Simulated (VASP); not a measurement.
# AlAs (F-43m) in VASP: further runs

The runs below take AlAs through band structure, G0W0 quasiparticle levels, with HSE06, HSE03, PBE0, r2SCAN-EpsX, PBE.

Program: VASP 6.6.1. These are calculated values, not measurements. Logs are shortened: lines on timing, memory, paths and dates and some standing lists are left out, and cuts for length are marked.

### 1 The crystal as given

It takes space group F-43m (No. 216, cubic). The conventional cell has a = 5.661 Å, b = 5.661 Å, c = 5.661 Å, α = 90.00°, β = 90.00°, γ = 90.00°. As (site symmetry -43m) has 4 Al at 2.45 Å as nearest neighbours. Al (site symmetry -43m) is surrounded by 4 As at 2.45 Å.

### 2 Band structure, HSE06

POSCAR

```
AlAs
1.0
    0.0000000000      2.8304000000      2.8304000000
    2.8304000000      0.0000000000      2.8304000000
    2.8304000000      2.8304000000      0.0000000000
As Al
1 1
Direct
    0.7500000000      0.7500000000      0.7500000000
    0.0000000000      0.0000000000      0.0000000000
```

INCAR.step1

```
PREC     = Accurate       # precision mode
ENCUT    = 520            # plane-wave cutoff, eV
EDIFF    = 1E-5           # SCF threshold, eV
ISMEAR   = 0              # smearing method
SIGMA    = 0.02           # smearing width, eV
LREAL    = False          # projectors in reciprocal space
LASPH    = True           # aspherical terms in the spheres
NELM     = 80             # most SCF steps
ALGO     = Normal         # electronic algorithm
ISIF     = 2              # what is computed and relaxed
LWAVE    = True           # write WAVECAR
LCHARG   = False          # write CHGCAR
NBANDS   = 11             # bands
GGA      = PE             # functional
KPAR     = 4
```

INCAR.step2

```
PREC     = Accurate       # precision mode
ENCUT    = 520            # plane-wave cutoff, eV
EDIFF    = 1E-6           # SCF threshold, eV
ISMEAR   = 0              # smearing method
SIGMA    = 0.02           # smearing width, eV
LREAL    = False          # projectors in reciprocal space
LASPH    = True           # aspherical terms in the spheres
NELM     = 80             # most SCF steps
ALGO     = Normal         # electronic algorithm
ISIF     = 2              # what is computed and relaxed
LWAVE    = False          # write WAVECAR
LCHARG   = False          # write CHGCAR
GGA      = PE             # functional
LHFCALC  = True           # exact exchange
HFSCREEN = 0.2            # screening, 1/A
PRECFOCK = Fast         
NBANDS   = 11             # bands
ISTART   = 1            
KPAR     = 4
```

KPOINTS

```
regular mesh
0
Gamma
  6 6 6
```

KPOINTS_OPT

```
path GXWKGLUWLK,UX
12
line-mode
reciprocal
 0.0000000000  0.0000000000  0.0000000000  G
 0.5000000000  0.0000000000  0.5000000000  X

 0.5000000000  0.0000000000  0.5000000000  X
 0.5000000000  0.2500000000  0.7500000000  W

 0.5000000000  0.2500000000  0.7500000000  W
 0.3750000000  0.3750000000  0.7500000000  K

 0.3750000000  0.3750000000  0.7500000000  K
 0.0000000000  0.0000000000  0.0000000000  G

 0.0000000000  0.0000000000  0.0000000000  G
 0.5000000000  0.5000000000  0.5000000000  L

 0.5000000000  0.5000000000  0.5000000000  L
 0.6250000000  0.2500000000  0.6250000000  U

 0.6250000000  0.2500000000  0.6250000000  U
 0.5000000000  0.2500000000  0.7500000000  W

 0.5000000000  0.2500000000  0.7500000000  W
 0.5000000000  0.5000000000  0.5000000000  L

 0.5000000000  0.5000000000  0.5000000000  L
 0.3750000000  0.3750000000  0.7500000000  K

 0.6250000000  0.2500000000  0.6250000000  U
 0.5000000000  0.0000000000  0.5000000000  X
```

Potentials or basis: VASP PAW PBE potentials, release 64 (As, Al).

Command:

```bash
$ cat potpaw_PBE.64/As/POTCAR potpaw_PBE.64/Al/POTCAR > POTCAR
$ cp INCAR.step1 INCAR
$ mpirun -np 4 vasp_std > vasp.out
$ cp INCAR.step2 INCAR
$ mpirun -np 4 vasp_std > vasp.out
```

OUTCAR:

```text
PREC = Accurate
   ENCUT = 520
   EDIFF = 1E-6
   ISMEAR = 0
   LREAL = False
   LASPH = True
   NELM = 80
   ISIF = 2
   GGA = PE
   LHFCALC = True
   HFSCREEN = 0.2
   PRECFOCK = Fast
   ISTART = 1

 ion  position               nearest neighbor table
   1  0.750  0.750  0.750-   2 2.45   2 2.45   2 2.45   2 2.45
   2  0.000  0.000  0.000-   1 2.45   1 2.45   1 2.45   1 2.45

  LATTYP: Found a face centered cubic cell.
 ALAT       =     5.6608000000

  Lattice vectors:

 A1 = (   0.0000000000,   2.8304000000,   2.8304000000)
 A2 = (   2.8304000000,   0.0000000000,   2.8304000000)
 A3 = (   2.8304000000,   2.8304000000,   0.0000000000)

Analysis of symmetry for initial positions (statically):
=====================================================================
 Subroutine PRICEL returns:
 Original cell was already a primitive cell.

 Routine SETGRP: Setting up the symmetry group for a
 face centered cubic supercell.

 Subroutine GETGRP returns: Found 24 space group operations
 (whereof 24 operations were pure point group operations)
 out of a pool of 48 trial point group operations.

The static configuration has the point symmetry T_d .

Analysis of symmetry for dynamics (positions and initial velocities):
=====================================================================
 Subroutine PRICEL returns:
 Original cell was already a primitive cell.

 Routine SETGRP: Setting up the symmetry group for a
 face centered cubic supercell.

 Subroutine GETGRP returns: Found 24 space group operations
 (whereof 24 operations were pure point group operations)
 out of a pool of 48 trial point group operations.

The dynamic configuration has the point symmetry T_d .

 Subroutine INISYM returns: Found 24 space group operations
 (whereof 24 operations are pure point group operations),
 and found     1 'primitive' translations

----------------------------------------------------------------------------------------

                                     Primitive cell

  volume of cell :      45.3496

  direct lattice vectors                    reciprocal lattice vectors
     0.000000000  2.830400000  2.830400000    -0.176653477  0.176653477  0.176653477
     2.830400000  0.000000000  2.830400000     0.176653477 -0.176653477  0.176653477
     2.830400000  2.830400000  0.000000000     0.176653477  0.176653477 -0.176653477

  length of vectors
     4.002790067  4.002790067  4.002790067     0.305972797  0.305972797  0.305972797

  position of ions in fractional coordinates (direct lattice)
[... 88 lines left out ...]
   IMIX   =      1    mixing-type and parameters
     AMIX     =   0.40;   BMIX     =  1.00
     AMIX_MAG =   1.60;   BMIX_MAG =  1.00
  volume/ion in A,a.u.               =      22.67       153.02
  Fermi-wavevector in a.u.,A,eV,Ry     =   0.918150  1.735052 11.469706  0.843000
  Thomas-Fermi vector in A             =   2.043199
   LORBIT       =      0    0 simple, 1 ext, 2 COOP (PROOUT), +10 PAW based schemes
   GGA     = PE    functional components
   LHFCALC =     T    Hartree Fock is set to
   PRECFOCK=fast      Normal, Fast or Accurate (Low or Medium for compatibility)
   ENCUT4O =  -1.0   cutoff for four orbital integrals eV
   NKREDX  =     1    reduce k-point grid by
   NKREDY  =     1    reduce k-point grid by
   NKREDZ  =     1    reduce k-point grid by
   AEXX    =    0.2500 exact exchange contribution
   HFSCREEN=    0.2000 screening length (either q_TF or 0.3 A-1)
   HFSCREENC=   0.2000 screening length for correlation (either q_TF or 0.3 A-1)
   ENCUTFOCK=  -1.0 apply spherical cutoff to Coloumb kernel
   IVDW    =     0    specifies the selected vdW correction
   LEPSILON=     F    determine dielectric tensor
   LRPA    =     F    only Hartree local field effects (RPA)
 non-spin polarized calculation
 Gauss-broadening in eV      SIGMA  =   0.02
  energy-cutoff  :      520.00
  volume of cell :       45.35
 maximum number of plane-waves:      1243
 NGX is ok and might be reduce to    30
  NGX = 18; NGY = 18; NGZ = 18

 number of electron       8.0000000 magnetization

 Free energy of the ion-electron system (eV)
  ---------------------------------------------------
  ext. energy  EPLUGINS =         0.00000000
  ---------------------------------------------------
  free energy    TOTEN  =       -10.99398813 eV

  energy without entropy =      -10.99398813  energy(sigma->0) =      -10.99398813

 E-fermi :   3.5272     XC(G=0):  -7.5394

 val. band max:        3.4200739424   @ k =   0.0000   0.0000   0.0000
 cond. band min:       5.5246646949   @ k =   0.5000   0.5000   0.0000
 fundamental gap:      2.1045907525
 Fermi energy:         3.5272070781

 k-point     1 :       0.0000    0.0000    0.0000
  band No.  band energies     occupation
      1      -9.6692      2.00000
      2       3.4201      2.00000
      3       3.4201      2.00000
      4       3.4201      2.00000
      5       6.3680      0.00000
      6       8.5868      0.00000
      7       8.5868      0.00000
      8       8.5868      0.00000
      9      13.3263      0.00000
     10      13.5295      0.00000
     11      13.5295      0.00000
[... 197 lines left out ...]
 k-point    16 :      -0.3333    0.5000    0.1667
  band No.  band energies     occupation
      1      -7.4115      2.00000
      2      -2.2958      2.00000
      3       0.2254      2.00000
      4       0.5134      2.00000
      5       7.3489      0.00000
      6       8.3703      0.00000
      7      11.6344      0.00000
      8      12.3301      0.00000
      9      15.3320      0.00000
     10      17.0268      0.00000
     11      17.3357      0.00000

------------------------ aborting loop because EDIFF is reached ----------------------------------------

  FORCE on cell =-STRESS in cart. coord.  units (eV):
  Direction    XX          YY          ZZ          XY          YZ          ZX
  --------------------------------------------------------------------------------------
  -------------------------------------------------------------------------------------
  Total        0.1841931      0.1841931      0.1841931     -0.0000000      0.0000000     -0.0000000
  in kB        6.5074453      6.5074453      6.5074453     -0.0000000      0.0000000     -0.0000000
  external PRESSURE =       6.5074453 kB  Pullay stress =       0.0000000 kB

 VOLUME and BASIS-vectors are now :
 -----------------------------------------------------------------------------
  energy-cutoff  :      520.00
  volume of cell :       45.35
      direct lattice vectors                 reciprocal lattice vectors
     0.000000000  2.830400000  2.830400000    -0.176653477  0.176653477  0.176653477
     2.830400000  0.000000000  2.830400000     0.176653477 -0.176653477  0.176653477
     2.830400000  2.830400000  0.000000000     0.176653477  0.176653477 -0.176653477

 POSITION                                       TOTAL-FORCE (eV/Angst)
 -----------------------------------------------------------------------------------
      4.24560      4.24560      4.24560         0.000000      0.000000      0.000000
      0.00000      0.00000      0.00000        -0.000000     -0.000000     -0.000000
 -----------------------------------------------------------------------------------
    total drift:                               -0.000000      0.000000      0.000000

  FREE ENERGIE OF THE ION-ELECTRON SYSTEM (eV)
  ---------------------------------------------------
  free  energy   TOTEN  =       -10.9939881307 eV

  energy  without entropy=      -10.9939881307  energy(sigma->0) =      -10.99398813
```

OUTCAR.step1:

```text
PREC = Accurate
   ENCUT = 520
   EDIFF = 1E-5
   ISMEAR = 0
   LREAL = False
[... 437 lines left out ...]
      4.24560      4.24560      4.24560         0.000000      0.000000     -0.000000
      0.00000      0.00000      0.00000        -0.000000     -0.000000      0.000000
 -----------------------------------------------------------------------------------
    total drift:                                0.000000      0.000000      0.000000

  FREE ENERGIE OF THE ION-ELECTRON SYSTEM (eV)
  ---------------------------------------------------
  free  energy   TOTEN  =        -9.3629250093 eV

  energy  without entropy=       -9.3629250093  energy(sigma->0) =       -9.36292501
```

OSZICAR.step1:

```text
N       E                     dE             d eps       ncg     rms          rms(c)
DAV:   1     0.146482671535E+02    0.14648E+02   -0.30656E+03   360   0.555E+02
DAV:   2    -0.856636141619E+01   -0.23215E+02   -0.22179E+02   437   0.881E+01
DAV:   3    -0.958246538941E+01   -0.10161E+01   -0.10146E+01   470   0.184E+01
DAV:   4    -0.958868499785E+01   -0.62196E-02   -0.62192E-02   400   0.168E+00
DAV:   5    -0.958880265021E+01   -0.11765E-03   -0.11765E-03   436   0.224E-01    0.323E+00
DAV:   6    -0.939611426563E+01    0.19269E+00   -0.33637E-01   382   0.211E+00    0.188E+00
DAV:   7    -0.936202947636E+01    0.34085E-01   -0.17076E-01   403   0.163E+00    0.682E-01
DAV:   8    -0.936267020343E+01   -0.64073E-03   -0.11314E-02   391   0.502E-01    0.108E-01
DAV:   9    -0.936278746527E+01   -0.11726E-03   -0.40574E-04   421   0.116E-01    0.609E-02
DAV:  10    -0.936292124038E+01   -0.13378E-03   -0.17860E-04   387   0.714E-02    0.690E-03
DAV:  11    -0.936292500931E+01   -0.37689E-05   -0.19816E-05   423   0.192E-02
   1 F= -.93629250E+01 E0= -.93629250E+01  d E =-.152270E-14
```

Run time: 6.2 min. Hardware: 4 MPI ranks of Intel Xeon 6975P-C (Granite Rapids), shared host; peak memory 0.35 GiB.

What came out:

```
Free energy             : -10.9940 eV
Pressure                : 0.7 GPa
Band gap on the k mesh  : 2.10 eV, indirect (least direct gap 2.95 eV)
Band gap along the path : 2.10 eV, indirect (least direct gap 2.95 eV)
```

Levels at the corners of the path, in eV from the valence-band top:
| point | band 1 | band 2 | band 3 | band 4 | band 5 | band 6 | band 7 | band 8 |
| --- | --- | --- | --- | --- | --- | --- | --- | --- |
| Γ | -13.09 | 0.00 | 0.00 | 0.00 | 2.95 | 5.17 | 5.17 | 5.17 |
| X | -10.86 | -5.98 | -2.38 | -2.38 | 2.10 | 3.01 | 11.68 | 11.68 |
| X | -10.86 | -5.98 | -2.38 | -2.38 | 2.10 | 3.01 | 11.68 | 11.68 |
| W | -10.82 | -5.60 | -3.46 | -3.05 | 5.12 | 6.66 | 6.74 | 6.94 |
| W | -10.82 | -5.60 | -3.46 | -3.05 | 5.12 | 6.66 | 6.74 | 6.94 |
| K | -10.89 | -5.69 | -3.71 | -1.97 | 2.96 | 5.86 | 9.33 | 9.53 |
| K | -10.89 | -5.69 | -3.71 | -1.97 | 2.96 | 5.86 | 9.33 | 9.53 |
| Γ | -13.09 | 0.00 | 0.00 | 0.00 | 2.95 | 5.17 | 5.17 | 5.17 |
| Γ | -13.09 | 0.00 | 0.00 | 0.00 | 2.95 | 5.17 | 5.17 | 5.17 |
| L | -11.49 | -6.13 | -0.90 | -0.90 | 2.94 | 5.57 | 5.57 | 8.72 |
| L | -11.49 | -6.13 | -0.90 | -0.90 | 2.94 | 5.57 | 5.57 | 8.72 |
| U | -10.89 | -5.69 | -3.71 | -1.97 | 2.96 | 5.86 | 9.33 | 9.53 |
| U | -10.89 | -5.69 | -3.71 | -1.97 | 2.96 | 5.86 | 9.33 | 9.53 |
| W | -10.82 | -5.60 | -3.46 | -3.05 | 5.12 | 6.66 | 6.74 | 6.94 |
| W | -10.82 | -5.60 | -3.46 | -3.05 | 5.12 | 6.66 | 6.74 | 6.94 |
| L | -11.49 | -6.13 | -0.90 | -0.90 | 2.94 | 5.57 | 5.57 | 8.72 |
| L | -11.49 | -6.13 | -0.90 | -0.90 | 2.94 | 5.57 | 5.57 | 8.72 |
| K | -10.89 | -5.69 | -3.71 | -1.97 | 2.96 | 5.86 | 9.33 | 9.53 |
| U | -10.89 | -5.69 | -3.71 | -1.97 | 2.96 | 5.86 | 9.33 | 9.53 |
| X | -10.86 | -5.98 | -2.38 | -2.38 | 2.10 | 3.01 | 11.68 | 11.68 |

Caveat: the PAW data sets were made with another functional, which shifts forces and pressure a little.

[end of part 1 of 3]
